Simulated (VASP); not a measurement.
BaC2:

```
Ba C
1.0
    -2.20352    2.20352    3.63449
     2.20352   -2.20352    3.63449
     2.20352    2.20352   -3.63449
Ba C
1 2
Direct
  0.00000 0.00000 0.00000
  0.41299 0.41299 0.00000
  0.58701 0.58701 0.00000
```

The cell comes from a database or a generator and needn't be the stable form of this composition.

Base run:

```yaml
Program: VASP 6.6.1
Functional: PBEsol
Potentials_or_basis: VASP PAW PBE potentials, release 64 (Ba_sv, C)
Cutoff: 520 eV
k_mesh: 10 × 10 × 10
Occupations: gaussian, width 0.02 eV
Spin: no spin polarisation
```

Its results: band gap on the k mesh 1.51 eV, indirect (least direct gap 2.22 eV); electronic dielectric tensor (diagonal) 3.36, 3.36, 3.89.

**Question.** The run is repeated on the same cell with these changes: functional from PBEsol to LDA; potentials or basis from VASP PAW PBE potentials, release 64 (Ba_sv, C) to VASP PAW LDA potentials, release 64 (Ba_sv, C). What comes out?

**Answer.** Band gap on the k mesh 1.45 eV, indirect (least direct gap 2.17 eV); electronic dielectric tensor (diagonal) 3.38, 3.38, 3.89.

Caveats: spin-orbit coupling is left out, which moves the levels of the heavy elements.

A k mesh can miss the band edges.

Cost: of two timed runs behind this (inputs of 3 atoms), the shorter took 4.7 min of wall time and the longer 5.4 min, on 4 MPI ranks of Intel Xeon 6975P-C (Granite Rapids). Launch command: `mpirun -np 4 vasp_std > vasp.out`. The hosts were shared with other jobs, which can slow a run.
